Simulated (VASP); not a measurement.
# MoSe2 (P6_3/mmc) in VASP: further runs, part 2 of 2

VASP 6.6.1. Earlier steps stand in the parts before.

**3. Dielectric tensor, PBE+D3(BJ)**

The input, INCAR:

```
SYSTEM = MoSe2
  PREC = Accurate
  ENCUT = 600
  EDIFF = 1E-8
  ISMEAR = 0
  SIGMA = 0.03
  LREAL = .False.
  LASPH = .True.
  NELM = 80
  ALGO = Normal
  ISIF = 2
  LWAVE = .False.
  LCHARG = .False.
  GGA = PE
  IVDW = 12
  LEPSILON = .True.
  KPAR = 2
```

The input, KPOINTS:

```
Automatic mesh
0
Gamma
  12 12 3
  0 0 0
```

The input, POSCAR:

```
MoSe2                                   
1.0
    3.2782697108     -0.0000000000      0.0000000000
   -1.6391348554      2.8390648499     -0.0000000000
   -0.0000000000     -0.0000000000     12.7281041488
  Mo              Se            
     2     4
Direct
     0.3333333332999970    0.6666666667000030    0.2500000000000000
     0.6666666667000030    0.3333333332999970    0.7500000000000000
     0.3333333332999970    0.6666666667000030    0.6183438388696085
     0.6666666667000030    0.3333333332999970    0.1183438388696084
     0.3333333332999970    0.6666666667000030    0.8816561611303915
     0.6666666667000030    0.3333333332999970    0.3816561611303916
```

Potentials or basis: VASP PAW PBE potentials, release 64 (Mo_sv, Se).

Launch:

```console
$ cat potpaw_PBE.64/Mo_sv/POTCAR potpaw_PBE.64/Se/POTCAR > POTCAR
$ mpirun -np 2 vasp_std > vasp.out
```

OUTCAR:

```text
SYSTEM = MoSe2
   PREC = Accurate
   ENCUT = 600
   EDIFF = 1E-8
   ISMEAR = 0
   LREAL = .False.
   LASPH = .True.
   NELM = 80
   ISIF = 2
   GGA = PE
   IVDW = 12
   LEPSILON = .True.
 IVDW          = 12

 ion  position               nearest neighbor table
   1  0.333  0.667  0.250-   4 2.53   6 2.53   4 2.53   6 2.53   4 2.53   6 2.53
   2  0.667  0.333  0.750-   3 2.53   5 2.53   3 2.53   5 2.53   3 2.53   5 2.53
   3  0.333  0.667  0.618-   2 2.53   2 2.53   2 2.53
   4  0.667  0.333  0.118-   1 2.53   1 2.53   1 2.53
   5  0.333  0.667  0.882-   2 2.53   2 2.53   2 2.53
   6  0.667  0.333  0.382-   1 2.53   1 2.53   1 2.53

  LATTYP: Found a hexagonal cell.
 ALAT       =     3.2782697108
[... 1108 lines left out ...]
 ------------------------------------------------------

 PIEZOELECTRIC TENSOR (including local field effects)  for field in x, y, z        (e  Angst)
          XX          YY          ZZ          XY          YZ          ZX
  --------------------------------------------------------------------------------
  x     0.00000     0.00000     0.00000     0.00000     0.00000     0.00000
  y     0.00000     0.00000     0.00000     0.00000     0.00000     0.00000
  z     0.00000     0.00000     0.00000     0.00000     0.00000     0.00000

 PIEZOELECTRIC TENSOR (including local field effects)  for field in x, y, z        (C/m^2)
          XX          YY          ZZ          XY          YZ          ZX
  --------------------------------------------------------------------------------
  x     0.00000     0.00000     0.00000     0.00000     0.00000     0.00000
  y     0.00000     0.00000     0.00000     0.00000     0.00000     0.00000
  z     0.00000     0.00000     0.00000     0.00000     0.00000     0.00000

 BORN EFFECTIVE CHARGES (including local field effects) (in |e|, cummulative output)
 ---------------------------------------------------------------------------------
 ion    1
    1    -1.79526     0.00000     0.00000
    2     0.00000    -1.79526     0.00000
    3     0.00000     0.00000    -1.10363
 ion    2
    1    -1.79526     0.00000     0.00000
    2     0.00000    -1.79526     0.00000
    3     0.00000     0.00000    -1.10363
 ion    3
    1     0.89763     0.00000     0.00000
    2     0.00000     0.89763     0.00000
    3     0.00000     0.00000     0.55181
 ion    4
    1     0.89763     0.00000     0.00000
    2     0.00000     0.89763    -0.00000
    3    -0.00000     0.00000     0.55181
 ion    5
    1     0.89763     0.00000     0.00000
    2     0.00000     0.89763    -0.00000
    3    -0.00000     0.00000     0.55181
 ion    6
    1     0.89763     0.00000     0.00000
    2     0.00000     0.89763     0.00000
    3     0.00000     0.00000     0.55181
```

OSZICAR:

```text
N       E                     dE             d eps       ncg     rms          rms(c)
[... 13 lines left out ...]
RMM:  14    -0.276250477732E+01   -0.51204E-05   -0.36751E-05  4530   0.712E-04    0.764E-05
RMM:  15    -0.276250744048E+01   -0.26632E-05   -0.32218E-05  3876   0.561E-04    0.155E-05
RMM:  16    -0.276250720804E+01    0.23244E-06   -0.61279E-05  3036   0.509E-04    0.290E-05
RMM:  17    -0.276250379077E+01    0.34173E-05   -0.22843E-05  2688   0.501E-04    0.134E-05
RMM:  18    -0.276249829467E+01    0.54961E-05    0.21842E-05  2807   0.504E-04    0.195E-05
RMM:  19    -0.276249621481E+01    0.20799E-05    0.17804E-05  2623   0.501E-04    0.176E-05
RMM:  20    -0.276249443047E+01    0.17843E-05    0.44491E-05  2633   0.501E-04    0.192E-05
RMM:  21    -0.276249852187E+01   -0.40914E-05    0.45775E-08  2609   0.501E-04    0.178E-05
```

stdout:

```text
POSCAR found type information on POSCAR MoSe
 POSCAR found :  2 types and       6 ions
 scaLAPACK will be used
 LDA part: xc-table for (Slater+PW92), standard interpolation
 POSCAR, INCAR and KPOINTS ok, starting setup
 FFT: planning ... GRIDC
 FFT: planning ... GRID_SOFT
 FFT: planning ... GRID
 WAVECAR not read
 entering main loop
 Linear response reoptimize wavefunctions to high precision
 Linear response G [H, r] |phi>, progress :
  Direction:   1
 Linear response G [H, r] |phi>, progress :
  Direction:   2
 Linear response G [H, r] |phi>, progress :
  Direction:   3
 Linear response to external field (no local field effect), progress :
  Direction:   1
 dielectric tensor                  component  1 :    17.744    -1.790    -0.097
 Linear response to external field (no local field effect), progress :
  Direction:   2
 dielectric tensor                  component  2 :    -1.790    18.018     0.086
 Linear response to external field (no local field effect), progress :
  Direction:   3
 dielectric tensor                  component  3 :    -0.097     0.086    12.401
 Linear response to external field, progress :
  Direction:   1
 dielectric tensor                  component  1 :    17.086    -0.340    -0.072
 Linear response to external field, progress :
  Direction:   2
 dielectric tensor                  component  2 :    -0.326    17.086    -0.027
 Linear response to external field, progress :
  Direction:   3
 dielectric tensor                  component  3 :    -0.097     0.083     8.945
 Born effective charges drift removed
```

Wall time 22 min (2 MPI ranks of Intel Xeon Platinum 8488C (Sapphire Rapids), shared host); peak memory 0.98 GiB.

What came out:

```yaml
Band_gap_on_the_k_mesh: 0.76 eV, indirect (least direct gap 1.46 eV)
Electronic_dielectric_tensor_diagonal: 17.09, 17.09, 8.95
Born_charges_mean_of_the_diagonal: Mo -1.56; Se +0.78 e
Dispersion_energy_per_atom: -0.479 eV
```

Levels at points of the mesh, in eV from the valence-band top:
| k point | band 23 | band 24 | band 25 | band 26 | band 27 | band 28 | band 29 | band 30 |
| --- | --- | --- | --- | --- | --- | --- | --- | --- |
| (0.00, 0.00, 0.00) | -1.48 | -1.19 | -0.68 | 0.00 | 2.46 | 2.46 | 2.55 | 2.56 |
| (0.50, 0.00, 0.00) | -1.24 | -1.20 | -1.13 | -0.87 | 1.55 | 1.61 | 1.78 | 2.17 |

Electronic dielectric tensor:
```
17.09  0.00  0.00
 0.00 17.09  0.00
 0.00  0.00  8.95
```

Born effective charge tensors (e):
atom 1, Mo
```
-1.80  0.00  0.00
 0.00 -1.80  0.00
 0.00  0.00 -1.10
```
atom 2, Mo
```
-1.80  0.00  0.00
 0.00 -1.80  0.00
 0.00  0.00 -1.10
```
atom 3, Se
```
0.90 0.00 0.00
0.00 0.90 0.00
0.00 0.00 0.55
```
atom 4, Se
```
0.90 0.00 0.00
0.00 0.90 0.00
0.00 0.00 0.55
```
atom 5, Se
```
0.90 0.00 0.00
0.00 0.90 0.00
0.00 0.00 0.55
```
atom 6, Se
```
0.90 0.00 0.00
0.00 0.90 0.00
0.00 0.00 0.55
```

Caveat: an odd mesh through Γ misses points on the zone boundary, where band edges often lie. PBE gaps usually lie below the measured ones, often by a third to a half.
